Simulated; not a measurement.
A crystal relaxed with r2SCAN has space group P-1 (No. 2) and a = 5.895 Å, b = 5.952 Å, c = 8.117 Å, α = 68.7°, β = 70.3°, γ = 72.8°.

```tsv
atom	site	x	y	z
Xx	2i	0.8298	0.0814	0.3195
Xx	2i	0.1932	0.5287	0.4479
Xx	2i	0.3396	0.2185	0.6576
Xx	2i	0.6774	0.6619	0.7658
Xx	2i	0.6825	0.0519	0.9409
Xx	2i	0.1524	0.3168	0.9145
Ru	2i	0.2768	0.6336	0.9563
Ru	2i	0.2275	0.9302	0.3722
```

With r2SCAN the valence top lies at Γ and the conduction bottom at k = (0.182, 0.328, -1/2), 1.18 eV higher; the smallest vertical gap, at Γ, is 1.34 eV. With HSE06 the valence top lies at Z and the conduction bottom at k = (0.182, 0.328, -1/2), 1.92 eV higher; the smallest vertical gap, at Γ, is 2.09 eV. Meshes: r2SCAN 6×6×4, HSE06 4×4×2.

Problem. Which element is Xx?
A. As
B. Sb
C. N
D. P

Solution. D. Xx is P: RuP₃ (P-1) from a database structure. Around P lie 1 P at 2.21 Å and 3 Ru at 2.37–2.42 Å; around P lie 3 P at 2.19–2.23 Å and 1 Ru at 2.29 Å; around P lie 3 P at 2.19–2.21 Å and 1 Ru at 2.40 Å; around P lie 1 P at 2.21 Å and 3 Ru at 2.35–2.42 Å; around P lie 2 P at 2.18–2.21 Å and 2 Ru at 2.38–2.41 Å; around P lie 2 P at 2.18–2.20 Å and 2 Ru at 2.36–2.38 Å; around Ru lie 6 P at 2.35–2.42 Å; around Ru lie 6 P at 2.29–2.42 Å.

Calculated for a static, non-magnetic cell.

Spin-orbit coupling is left out.

Where an edge lies off the special points, it is a point of the mesh or the k point where a search put PBE's edge or least direct gap, reused for the other functionals, whose own edges may lie a little apart.

Coordinates of k points refer to the reciprocal vectors of the primitive cell of the runs.

The meshes of the hybrids are coarse, so their gaps aren't converged to the digits shown.

Time and hardware: 6 timed runs behind this (inputs of 16 atoms) took 21 s to 2.7 min of wall time each (median 33 s), on one NVIDIA H100 GPU, with 2 threads of AMD EPYC 7R13 (Zen 3). Among them: r2SCAN single point, 21 s; PBE band structure, 21 s; PBE relaxation, 32 s; r2SCAN relaxation, 34 s; HSE06 single point, 2 min. This isn't a like-for-like benchmark. The hosts were shared with other jobs. The program was a development build.
